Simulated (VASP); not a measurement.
# Na: interface pinning, by target temperature

Na, P6_3/mmc (no. 194), 384 atoms in the cell. PBE, interface pinning; PAW potentials Na (PBE set).

| Target temperature (K) | Chemical potential of the solid less the liquid's (meV/atom) | Standard error of that difference (meV/atom) | Potential energy of the liquid less the solid's (meV/atom) | Q6 of the solid | Q6 of the liquid | Time (s) |
|---|---|---|---|---|---|---|
| 352 | -4.35 | 0.89 | 27.5 | 0.359 | 0.061 | 574 |
| 371 | -0.84 | 0.25 | 28.5 | 0.349 | 0.057 | 580 |
| 393 | 0.46 | 0.65 | 28.9 | 0.336 | 0.050 | 636 |

Limits: the forces come from a machine-learned force field (ML_FF) trained on 36 atoms, 2x2x1 mesh in a run that isn't shown, not from a calculation at each step.

## Input of the first row

INCAR.step1:
```
IBRION = 0 ; ISIF = 3
ISYM = 0 ; LANGEVIN_GAMMA = 5
LANGEVIN_GAMMA_L = 5 ; MDALGO = 3
ML_LMLFF = True ; ML_MODE = run
ML_OUTBLOCK = 10 ; NSW = 8000
OFIELD_A = 0 ; OFIELD_KAPPA = 1
OFIELD_Q6_FAR = 5.096 ; OFIELD_Q6_NEAR = 4.238
PMASS = 300 ; POTIM = 2.0
RANDOM_SEED = 739118 0 0 ; TEBEG = 352
TEEND = 352
```

INCAR.step2, as INCAR.step1 but for:
```
- NSW = 8000
- TEBEG = 352
- TEEND = 352
+ LATTICE_CONSTRAINTS = .FALSE. .FALSE. .TRUE.
+ NSW = 6000
+ TEBEG = 667
+ TEEND = 667
```

INCAR.step3, as INCAR.step2 but for:
```
- NSW = 6000
- TEBEG = 667
- TEEND = 667
+ NSW = 8000
+ TEBEG = 352
+ TEEND = 352
```

INCAR.step4, as INCAR.step3 but for:
```
- ISIF = 3
- LATTICE_CONSTRAINTS = .FALSE. .FALSE. .TRUE.
- NSW = 8000
- TEBEG = 352
- TEEND = 352
+ ISIF = 2
+ NSW = 6000
+ TEBEG = 667
+ TEEND = 667
```

INCAR.step5:
```
IBRION = 0 ; ISIF = 3
ISYM = 0 ; LANGEVIN_GAMMA = 5
LANGEVIN_GAMMA_L = 5 ; LATTICE_CONSTRAINTS = .FALSE. .FALSE. .TRUE.
MDALGO = 3 ; ML_LMLFF = True
ML_MODE = run ; ML_OUTBLOCK = 10
NSW = 40000 ; OFIELD_A = 0.2098
OFIELD_KAPPA = 227.9 ; OFIELD_Q6_FAR = 5.096
OFIELD_Q6_NEAR = 4.238 ; PMASS = 300
POTIM = 2.0 ; RANDOM_SEED = 739118 0 0
TEBEG = 352 ; TEEND = 352
```

KPOINTS:
```
k-points
0
Gamma
  1 1 1
```

ICONST:
```
LA 1 2 0
LA 1 3 0
LA 2 3 0
```

POSCAR.step1:
```
Na
1.0
   15.0680000000      0.0000000000      0.0000000000
    0.0000000000     19.5739061766      0.0000000000
    0.0000000000      0.0000000000     49.2320000000
Na
384
Direct
    0.1250000000      0.0555555555      0.0937500000
    0.1250000000      0.0555555555      0.2187500000
    0.1250000000      0.0555555555      0.3437500000
    0.1250000000      0.0555555555      0.4687500000
    0.1250000000      0.0555555555      0.5937500000
    0.1250000000      0.0555555555      0.7187500000
    0.1250000000      0.0555555555      0.8437500000
    0.1250000000      0.0555555555      0.9687500000
    0.1250000000      0.3888888889      0.0937500000
    0.1250000000      0.3888888889      0.2187500000
    0.1250000000      0.3888888889      0.3437500000
    0.1250000000      0.3888888889      0.4687500000
    0.1250000000      0.3888888889      0.5937500000
    0.1250000000      0.3888888889      0.7187500000
    0.1250000000      0.3888888889      0.8437500000
    0.1250000000      0.3888888889      0.9687500000
    0.1250000000      0.7222222222      0.0937500000
    0.1250000000      0.7222222222      0.2187500000
    0.1250000000      0.7222222222      0.3437500000
    0.1250000000      0.7222222222      0.4687500000
    0.1250000000      0.7222222222      0.5937500000
    0.1250000000      0.7222222222      0.7187500000
    0.1250000000      0.7222222222      0.8437500000
    0.1250000000      0.7222222222      0.9687500000
    0.3750000000      0.0555555555      0.0937500000
    0.3750000000      0.0555555555      0.2187500000
    0.3750000000      0.0555555555      0.3437500000
    0.3750000000      0.0555555555      0.4687500000
    0.3750000000      0.0555555555      0.5937500000
    0.3750000000      0.0555555555      0.7187500000
    0.3750000000      0.0555555555      0.8437500000
    0.3750000000      0.0555555555      0.9687500000
    0.3750000000      0.3888888889      0.0937500000
    0.3750000000      0.3888888889      0.2187500000
    0.3750000000      0.3888888889      0.3437500000
    0.3750000000      0.3888888889      0.4687500000
    0.3750000000      0.3888888889      0.5937500000
    0.3750000000      0.3888888889      0.7187500000
    0.3750000000      0.3888888889      0.8437500000
    0.3750000000      0.3888888889      0.9687500000
    0.3750000000      0.7222222222      0.0937500000
    0.3750000000      0.7222222222      0.2187500000
    0.3750000000      0.7222222222      0.3437500000
    0.3750000000      0.7222222222      0.4687500000
    0.3750000000      0.7222222222      0.5937500000
    0.3750000000      0.7222222222      0.7187500000
    0.3750000000      0.7222222222      0.8437500000
    0.3750000000      0.7222222222      0.9687500000
    0.6250000000      0.0555555555      0.0937500000
    0.6250000000      0.0555555555      0.2187500000
    0.6250000000      0.0555555555      0.3437500000
    0.6250000000      0.0555555555      0.4687500000
    0.6250000000      0.0555555555      0.5937500000
    0.6250000000      0.0555555555      0.7187500000
    0.6250000000      0.0555555555      0.8437500000
    0.6250000000      0.0555555555      0.9687500000
    0.6250000000      0.3888888889      0.0937500000
    0.6250000000      0.3888888889      0.2187500000
    0.6250000000      0.3888888889      0.3437500000
    0.6250000000      0.3888888889      0.4687500000
    0.6250000000      0.3888888889      0.5937500000
    0.6250000000      0.3888888889      0.7187500000
    0.6250000000      0.3888888889      0.8437500000
    0.6250000000      0.3888888889      0.9687500000
    0.6250000000      0.7222222222      0.0937500000
    0.6250000000      0.7222222222      0.2187500000
    0.6250000000      0.7222222222      0.3437500000
    0.6250000000      0.7222222222      0.4687500000
    0.6250000000      0.7222222222      0.5937500000
[... 263 lines left out ...]
    0.3750000000      0.9444444444      0.5312500000
    0.3750000000      0.9444444444      0.6562500000
    0.3750000000      0.9444444444      0.7812500000
    0.3750000000      0.9444444444      0.9062500000
    0.6250000000      0.2777777778      0.0312500000
    0.6250000000      0.2777777778      0.1562500000
    0.6250000000      0.2777777778      0.2812500000
    0.6250000000      0.2777777778      0.4062500000
    0.6250000000      0.2777777778      0.5312500000
    0.6250000000      0.2777777778      0.6562500000
    0.6250000000      0.2777777778      0.7812500000
    0.6250000000      0.2777777778      0.9062500000
    0.6250000000      0.6111111111      0.0312500000
    0.6250000000      0.6111111111      0.1562500000
    0.6250000000      0.6111111111      0.2812500000
    0.6250000000      0.6111111111      0.4062500000
    0.6250000000      0.6111111111      0.5312500000
    0.6250000000      0.6111111111      0.6562500000
    0.6250000000      0.6111111111      0.7812500000
    0.6250000000      0.6111111111      0.9062500000
    0.6250000000      0.9444444444      0.0312500000
    0.6250000000      0.9444444444      0.1562500000
    0.6250000000      0.9444444444      0.2812500000
    0.6250000000      0.9444444444      0.4062500000
    0.6250000000      0.9444444444      0.5312500000
    0.6250000000      0.9444444444      0.6562500000
    0.6250000000      0.9444444444      0.7812500000
    0.6250000000      0.9444444444      0.9062500000
    0.8750000000      0.2777777778      0.0312500000
    0.8750000000      0.2777777778      0.1562500000
    0.8750000000      0.2777777778      0.2812500000
    0.8750000000      0.2777777778      0.4062500000
    0.8750000000      0.2777777778      0.5312500000
    0.8750000000      0.2777777778      0.6562500000
    0.8750000000      0.2777777778      0.7812500000
    0.8750000000      0.2777777778      0.9062500000
    0.8750000000      0.6111111111      0.0312500000
    0.8750000000      0.6111111111      0.1562500000
    0.8750000000      0.6111111111      0.2812500000
    0.8750000000      0.6111111111      0.4062500000
    0.8750000000      0.6111111111      0.5312500000
    0.8750000000      0.6111111111      0.6562500000
    0.8750000000      0.6111111111      0.7812500000
    0.8750000000      0.6111111111      0.9062500000
    0.8750000000      0.9444444444      0.0312500000
    0.8750000000      0.9444444444      0.1562500000
    0.8750000000      0.9444444444      0.2812500000
    0.8750000000      0.9444444444      0.4062500000
    0.8750000000      0.9444444444      0.5312500000
    0.8750000000      0.9444444444      0.6562500000
    0.8750000000      0.9444444444      0.7812500000
    0.8750000000      0.9444444444      0.9062500000
```

POSCAR.step2:
```
Na
1.0
   15.2691360000     -0.0000000000      0.0000020000
    0.0000000000     20.1140370000      0.0000000000
    0.0000000000      0.0000000000     49.0684650000
  Na
   384
Direct
    0.1130873291     -0.0062162076      0.0919416424
    0.1380625947      0.0349371871      0.2178769628
    0.1050876733      0.0158081407      0.3291060044
    0.0980102131      0.0358596450      0.4506858003
    0.1267847971      0.0100005318      0.5825717650
    0.1474833510      0.0344910953      0.7129161106
    0.1083038689      0.0338769689      0.8474242232
    0.0687678361      0.0247569834      0.9611487364
    0.1102539024      0.3573466212      0.0931046883
    0.1154517750      0.3688962824      0.2196759001
    0.1567413858      0.3410119735      0.3408994080
    0.1025503769      0.3320536626      0.4636813441
    0.1319022843      0.3472207636      0.5747688649
    0.0899520858      0.3616836707      0.7127429277
    0.0608643749      0.3411914211      0.8315236631
    0.1240151945      0.3700776091      0.9636051328
    0.1349024905      0.6772938963      0.0879181457
    0.1174784864      0.6852837956      0.2269692961
    0.1538620544      0.6607757265      0.3360312955
    0.1456066131      0.6772178923      0.4581962009
    0.1269654907      0.7139143078      0.5802317459
    0.1382119267      0.6996216421      0.7148067855
    0.1371780769      0.6869874847      0.8401537824
    0.1092387246      0.6669210249      0.9665440677
    0.3601755038      0.0220231581      0.0791810423
    0.3486141485      0.0281365601      0.2133265832
    0.3818181929      0.0155253528      0.3315658417
    0.3730070583      0.0221309015      0.4579545577
    0.3824713993      0.0477484532      0.5845417578
    0.3678372326      0.0429547574      0.7140863471
    0.3872216888      0.0148248424      0.8319093689
    0.3595905736      0.0150313666      0.9703291756
    0.3815956605      0.3568680316      0.0822764365
    0.3756420697      0.3538122748      0.2026811515
    0.4081310769      0.3494994180      0.3324302335
    0.3792679050      0.3433112973      0.4620008275
    0.3435135032      0.3723492128      0.5849080702
    0.3620094869      0.3493303153      0.7205077543
    0.3501117965      0.3479877182      0.8419228100
    0.3489380561      0.3608454864      0.9599878192
    0.3704004568      0.6879024898      0.1015171769
    0.3562878403      0.6646838368      0.2145262708
    0.3915804471      0.6614324846      0.3319864774
    0.3746886578      0.6804265207      0.4656357546
    0.3370115532      0.6967064041      0.5996081384
    0.3704459912      0.7096585156      0.7274722940
    0.3969954735      0.6899006274      0.8379445603
    0.3608752320      0.6817014333      0.9684320883
    0.6043283331      0.0042742804      0.0823746416
    0.6286204649      0.0095298449      0.2088424700
    0.5993257661      0.0051111140      0.3371210021
    0.6254370970      0.0371778025      0.4566145929
    0.6249204853      0.0077861794      0.5911733715
    0.6288679434      0.0287903302      0.7159668217
    0.6168328955      0.0347617077      0.8415893989
    0.6017574134      0.0126319279      0.9609226966
    0.6154838279      0.3519692353      0.0904918603
    0.6453619024      0.3278332851      0.2020139719
    0.6441123076      0.3252321709      0.3494822841
    0.6274982056      0.3601690091      0.4674656918
    0.6091268755      0.3217687265      0.5879951829
    0.5937613447      0.3549771848      0.7251496333
    0.5923146235      0.3338211692      0.8334497833
    0.6304334755      0.3632025667      0.9655727591
    0.5824559370      0.6836063053      0.0763327707
    0.5880093650      0.6811485441      0.2264731295
    0.6314732233      0.6469902987      0.3409318173
    0.6425552274      0.6946512330      0.4570366835
    0.6092780833      0.6875220247      0.5910514436
[... 263 lines left out ...]
    0.3802336647      0.9118732289      0.5290885246
    0.3739373388      0.9067399663      0.6596090594
    0.3780191473      0.9245152643      0.7752166691
    0.3735570496      0.9295129914      0.9000960997
    0.5935048427      0.2398728237      0.0304680727
    0.6233622694      0.2549099831      0.1471025668
    0.5999732465      0.2432661793      0.2762681660
    0.6445224448      0.2192814432      0.3992506866
    0.6304643596      0.2339170886      0.5196803854
    0.6130994633      0.2654359428      0.6588637192
    0.6747702272      0.2323379537      0.7825009585
    0.5824709256      0.2604903893      0.8972225873
    0.6425441974      0.5775273074      0.0222982290
    0.6407739738      0.5679831178      0.1566005399
    0.6251484660      0.5946203104      0.2737044255
    0.6265132327      0.5567042700      0.4039510567
    0.6211023357      0.5823051796      0.5315344849
    0.6234304892      0.5985182826      0.6504773376
    0.5809886110      0.6149915630      0.7721952745
    0.6050721098      0.5958677843      0.8871546005
    0.6503973037      0.9117450061      0.0251523937
    0.6340737271      0.9087068733      0.1500955694
    0.6235471979      0.8976261039      0.2739018777
    0.6668697905      0.9150241617      0.3960151361
    0.6486290256      0.8952428934      0.5316435222
    0.6347423160      0.9252465502      0.6609235222
    0.6124974669      0.9292444117      0.7747483069
    0.6525004436      0.9050523818      0.9008020191
    0.8613978284      0.2529239084      0.0253824739
    0.8793534599      0.2369913069      0.1484194936
    0.8719956503      0.2506055212      0.2700397890
    0.8724284662      0.2292338007      0.4048931127
    0.8656541637      0.2409745424      0.5351734898
    0.9031828939      0.2505142384      0.6539890854
    0.9217000087      0.2867612894      0.7737931024
    0.8292426018      0.2482819686      0.9029620491
    0.8782293488      0.5762845075      0.0231113080
    0.8548731174      0.5609434567      0.1508178444
    0.9053907535      0.5813810993      0.2737679849
    0.8690830038      0.5627681220      0.3955740818
    0.8770019953      0.5712722023      0.5310333908
    0.8969119628      0.5684816100      0.6522199308
    0.8330634874      0.5983816687      0.7866824616
    0.8583287029      0.5897886244      0.9001741051
    0.8782369523      0.9132718300      0.0351593911
    0.8444942881      0.8602795027      0.1617671020
    0.8666088987      0.8994419641      0.2708746705
    0.9144875445      0.9195853784      0.3900420375
    0.8518026336      0.9171308916      0.5256028983
    0.8760845705      0.9408697820      0.6534003533
    0.8874035360      0.9632396049      0.7860919007
    0.8789448778      0.9252326297      0.9037857715
```

2 further input files aren't shown.

Commands (each step's output is kept before the next begins):
```
cat potpaw_PBE.64/Na/POTCAR > POTCAR
cp ../ML_FF ML_FF
cp INCAR.step1 INCAR
cp POSCAR.step1 POSCAR
mpirun -np 8 vasp_std > vasp.out
cp CONTCAR POSCAR
cp ../ML_FF ML_FF
# POSCAR: last frame of step 1 in its mean cell
cp INCAR.step2 INCAR
cp POSCAR.step2 POSCAR
mpirun -np 8 vasp_std > vasp.out
cp CONTCAR POSCAR
cp ../ML_FF ML_FF
cp INCAR.step3 INCAR
mpirun -np 8 vasp_std > vasp.out
cp CONTCAR POSCAR
cp ../ML_FF ML_FF
# POSCAR: last frame of step 1 in its mean cell, atoms of the lower half held
cp INCAR.step4 INCAR
cp POSCAR.step4 POSCAR
mpirun -np 8 vasp_std > vasp.out
cp CONTCAR POSCAR
cp ../ML_FF ML_FF
# POSCAR: last frame of the step before, all atoms free; OFIELD_A midway between the solid's and the liquid's Q6
cp INCAR.step5 INCAR
cp POSCAR.step5 POSCAR
mpirun -np 8 vasp_std > vasp.out
```

Changes of the last row against the first:
```
(step 1)
- TEBEG = 352
- TEEND = 352
+ TEBEG = 393
+ TEEND = 393
(step 3)
- TEBEG = 352
- TEEND = 352
+ TEBEG = 393
+ TEEND = 393
(step 5)
- TEBEG = 352
- TEEND = 352
- OFIELD_A = 0.2098
+ TEBEG = 393
+ TEEND = 393
+ OFIELD_A = 0.193
```

VASP 6.6.1 took 574 s on 8 cores (AMD EPYC 9R14 (Zen 4)), a shared host.
